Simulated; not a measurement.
Input and command of a calculation (plane waves; scalar-relativistic PAW potentials unless the input names others):

```yaml
crystal:
  lattice:
    - [1.876150623, 1.0831960672, 9.175]
    - [-1.876150623, 1.0831960672, 9.175]
    - [0.0, -2.1663921344, 9.175]
  atoms:
    - { symbol: "Y", position: [0.21683, 0.21683, 0.21683] }
    - { symbol: "Y", position: [0.78317, 0.78317, 0.78317] }
    - { symbol: Cl, position: [0.3883, 0.3883, 0.3883] }
    - { symbol: Cl, position: [0.6117, 0.6117, 0.6117] }
basis:
  ecutwfc: 420
kpoints:
  mp_grid: { grid: [12, 12, 12] }
hamiltonian:
  xc: pbe
  dispersion: d4
  hubbard: { sites: [{ species: "Y", l: d, u_eff: 6.0 }], double_counting: fll }
scf:
  occupations: { method: gaussian, width: 0.1 }
  algorithm: density_mixing
output:
  forces: true
  eigenvalues: true
  stress: true
relax:
  adjacent_minimum: "off"
  f_tol: 0.01
  max_steps: 40
```

```bash
dft run input.yaml --threads 1 --pin off --max-ram 2560MiB --backend cpu --events-out ev --progress --plain --runs-dir out
```

Abridged log:
```
Warning: output.stress: scf.convergence.dr2_threshold = 1e-7 eV (the SCF's general default) is looser than the 4e-10 eV advised for a printed stress (1e-10 eV for each atom of the cell: 4). ...
Basis set: ecut = 420 eV, 2197 PW (Γ), FFT grids on a1−a3, a2−a3, a3, exchange–correlation on 54×54×128 points (8 copies of the dense FFT grid, shifted against one another)
Bands: 22, of which v1, the nominal top of the filled ones, is band 18 counted from 1 (17 counted from 0)
Symmetry: 12 space group operations
k-points: 189 of 1728
SCF iter   1: F=—  HF=-9860.163070 eV  |F-HF|=—  |Δ(HF+E_count)|=         —  Δρ=7.26e-2  dr2=4.05e1  ethr=3.10e-3  ⟨swp⟩=6.7  Hψ=20544  notcnv=0
SCF iter   2: F=—  HF=-9854.847898 eV  |F-HF|=—  |Δ(HF+E_count)|=    5.32e0  Δρ=3.05e-2  dr2=2.92e0  ethr=3.10e-3  ⟨swp⟩=4.9  Hψ=12513  notcnv=0  defer=17
SCF iter   3: F=—  HF=-9854.496185 eV  |F-HF|=—  |Δ(HF+E_count)|=   3.52e-1  Δρ=1.75e-2  dr2=1.14e0  ethr=3.10e-3  ⟨swp⟩=2.5  Hψ=8202  notcnv=0
SCF iter   4: F=—  HF=-9854.372310 eV  |F-HF|=—  |Δ(HF+E_count)|=   1.24e-1  Δρ=1.03e-2  dr2=2.60e-1  ethr=3.10e-3  ⟨swp⟩=3.2  Hψ=7342  notcnv=0
SCF iter   5: F=—  HF=-9854.360392 eV  |F-HF|=—  |Δ(HF+E_count)|=   1.19e-2  Δρ=7.27e-3  dr2=1.19e-1  ethr=7.22e-4  ⟨swp⟩=3.5  Hψ=7719  notcnv=0  defer=3
SCF iter   6: F=—  HF=-9854.323382 eV  |F-HF|=—  |Δ(HF+E_count)|=   3.70e-2  Δρ=1.05e-3  dr2=1.41e-3  ethr=3.30e-4  ⟨swp⟩=2.3  Hψ=7860  notcnv=0  defer=1
SCF iter   7: F=—  HF=-9854.324877 eV  |F-HF|=—  |Δ(HF+E_count)|=   1.49e-3  Δρ=4.60e-4  dr2=9.43e-4  ethr=3.93e-6  ⟨swp⟩=2.4  Hψ=6139  notcnv=0
SCF iter   8: F=—  HF=-9854.324871 eV  |F-HF|=—  |Δ(HF+E_count)|=   6.11e-6  Δρ=1.69e-4  dr2=1.03e-4  ethr=2.62e-6  ⟨swp⟩=2.1  Hψ=5560  notcnv=0
   ...
SCF iter   1: F=—  HF=-9854.466755 eV  |F-HF|=—  |Δ(HF+E_count)|=         —  Δρ=5.02e-4  dr2=4.82e-4  ethr=1.44e-5  ⟨swp⟩=2.0  Hψ=9130  notcnv=0
SCF iter   2: F=—  HF=-9854.466755 eV  |F-HF|=—  |Δ(HF+E_count)|=   4.31e-8  Δρ=3.97e-4  dr2=4.14e-4  ethr=1.34e-6  ⟨swp⟩=2.0  Hψ=7567  notcnv=0
SCF iter   3: F=—  HF=-9854.466638 eV  |F-HF|=—  |Δ(HF+E_count)|=   1.17e-4  Δρ=8.85e-5  dr2=1.72e-5  ethr=1.15e-6  ⟨swp⟩=2.0  Hψ=5515  notcnv=0
SCF iter   4: F=—  HF=-9854.466635 eV  |F-HF|=—  |Δ(HF+E_count)|=   2.88e-6  Δρ=3.99e-5  dr2=2.99e-6  ethr=4.78e-8  ⟨swp⟩=2.0  Hψ=6025  notcnv=0
SCF iter   5: F=—  HF=-9854.466635 eV  |F-HF|=—  |Δ(HF+E_count)|=   3.64e-7  Δρ=1.38e-5  dr2=3.70e-7  ethr=8.30e-9  ⟨swp⟩=2.0  Hψ=6056  notcnv=0
SCF iter   6: F=-9854.466635 eV  HF=-9854.466635 eV  |F-HF|=6.40e-9  |Δ(HF+E_count)|=   3.15e-9  Δρ=3.59e-6  dr2=2.31e-8  ethr=5.64e-10  ⟨swp⟩=5.1  Hψ=16388  notcnv=0
SCF 5 converged in 6 iterations: F = -9854.466635 eV  dr2 = 2.31e-8
relax step   5: F+E_penalty+E_count = -9854.46663497 eV  Δ(F+E_penalty+E_count) = -4.748e-4 eV  max|allowed force component| = 4.354e-3 eV/Å  Δτ_max = 0.0090 Å  (6 SCF iters, dr2 threshold 2.03e-7 eV, accepted)
SCF iter   1: F=—  HF=-9854.466635 eV  |F-HF|=—  |Δ(HF+E_count)|=         —  Δρ=3.59e-6  dr2=2.31e-8  ethr=6.40e-11  ⟨swp⟩=1.0  Hψ=12852  notcnv=0
SCF iter   2: F=-9854.466635 eV  HF=-9854.466635 eV  |F-HF|=1.03e-9  |Δ(HF+E_count)|=  1.73e-10  Δρ=1.33e-6  dr2=2.91e-9  ethr=6.40e-11  ⟨swp⟩=4.0  Hψ=12522  notcnv=0
SCF 6 converged in 2 iterations: F = -9854.466635 eV  dr2 = 2.91e-9
relax step   6: F+E_penalty+E_count = -9854.46663497 eV  Δ(F+E_penalty+E_count) = -5.519e-9 eV  max|allowed force component| = 4.330e-3 eV/Å  Δτ_max = 0.0000 Å  (2 SCF iters, accepted)
SCF converged after 2 iterations
Free energy (F): -9854.466635 eV
Harris-Foulkes:  -9854.466635 eV  (|F-HF|=1.03e-9)
Internal energy: -9854.459750 eV  (E = F + TS)
E sigma→0 (E₀):  -9854.463192 eV
Entropy (-TS):   -0.006885 eV (-1.721 meV/atom)
Fermi energy:    8.980861 eV
  E_disp       = -0.883396  (pairwise vdW)
--- Forces (eV/Å), atoms counted from 1 ---
  atom   1  Y      0.00000000     0.00000000    -0.00291927
  atom   2  Y      0.00000000     0.00000000     0.00291927
  atom   3  Cl     0.00000000     0.00000000     0.00433016
  atom   4  Cl     0.00000000     0.00000000    -0.00433016
--- Stress (GPa, compression-positive) ---
        6.408651       0.000000       0.000000
        0.000000       6.408651       0.000000
        0.000000       0.000000       2.977699
  P = ⅓ Tr σ = 5.2650 GPa (52.650 kbar)
Occupation matrices written to <dir>
--- Relaxed structure (6 steps of the walk, 6 accepted, 0 SCFs on fresh bases) ---
  F+E_penalty+E_count = -9854.46663497 eV   max|allowed force component| = 4.330e-3 eV/Å
  atoms:
    - { symbol: Y, position: [0.21990645, 0.21990645, 0.21990645] }
    - { symbol: Y, position: [0.78009354, 0.78009354, 0.78009354] }
    - { symbol: Cl, position: [0.38180694, 0.38180694, 0.38180694] }
    - { symbol: Cl, position: [0.61819305, 0.61819305, 0.61819305] }
```

Apart from outputs and empty bands, the input differs from a reference run on usual settings in hamiltonian.hubbard: not typed → {"sites": [{"species": "Y", "l": "d", "u_eff": 6.0}], "double_counting": "fll"}; scf.algorithm: not typed → "density_mixing"; hamiltonian.dispersion: "d3bj" → "d4". The reference, at the same start, ended its own course with pressure -0.66 GPa, largest force 0.003 eV/Å, no gap on the mesh. This run converged in 35 SCF iterations over all its steps (reference: 27) with an energy at zero smearing 2.2 eV/atom above the reference's (the Hamiltonian itself differs), pressure 5.27 GPa, largest force 0.004 eV/Å, no gap on the mesh.

Time: 2.7 min on 1 thread of Arm Neoverse V1, on a shared host, peak memory 0.99 GiB.